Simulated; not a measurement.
Runs of the program on CrB2. It takes space group P6/mmm (No. 191, hexagonal). Conventional cell: a = 2.970 Å, b = 2.970 Å, c = 3.070 Å, α = 90.00°, β = 90.00°, γ = 120.00°. Cr (site symmetry 6/mmm) is surrounded by 12 B at 2.30 Å. B (site symmetry -6m2) has 3 B at 1.71 Å as nearest neighbours.

```csv
task,level,cell,points for each segment of the path,gap on the mesh (eV),pressure (GPa),moment (μB),relaxed volume (Å³/atom)
relaxation of cell and atoms,RPBE+D4,relaxed,-,-,0.0,0.86,7.25
relaxation of cell and atoms,RPBE,relaxed,-,-,0.0,1.36,7.85
relaxation of cell and atoms,revPBE+D4,relaxed,-,none,0.0,0.55,7.18
relaxation of cell and atoms,revPBE+D3(BJ),relaxed,-,-,0.0,0.96,(b)
relaxation of cell and atoms,revPBE,relaxed,-,-,0.0,1.31,7.80
band structure,revPBE,as given,14,none,(a),1.31,-
```

Alike in all rows: potentials or basis built-in PAW; spin collinear, ferromagnetic start; k mesh 10 × 10 × 9; cutoff (eV) 420; smearing fermi-dirac 0.05 eV.

Q: Estimate the missing entries.

A: (a) -0.1; (b) 7.35.

Caveats: a cell with one magnetic atom can't hold antiferromagnetic order, which such compounds often take; the PAW data sets come from PBE, with cores solved anew for the run's functional, which leaves a small shift of forces and pressure; the plane-wave basis is chosen anew once the cell has moved, so the energies of steps on either side of that aren't comparable (some runs); pairwise dispersion overbinds metals, which lowers pressure and volume (some runs).

A gap of «none» marks a metal or a gap under the smearing width.

Runs at the PBE level aren't shown here.

Wall time of the runs with 3 atoms in the input: revPBE band structure, 3.2 s; revPBE cell relaxation, 4.4 s; RPBE cell relaxation, 5.5 s; revPBE+D3(BJ) cell relaxation, 17 s; RPBE+D4 cell relaxation, 25 s; revPBE+D4 cell relaxation, 46 s. They ran on 2 threads of Intel Xeon 6975P-C (Granite Rapids) or Intel Xeon Platinum 8488C (Sapphire Rapids). This isn't a like-for-like benchmark. The hosts were shared with other jobs. The program was a development build.
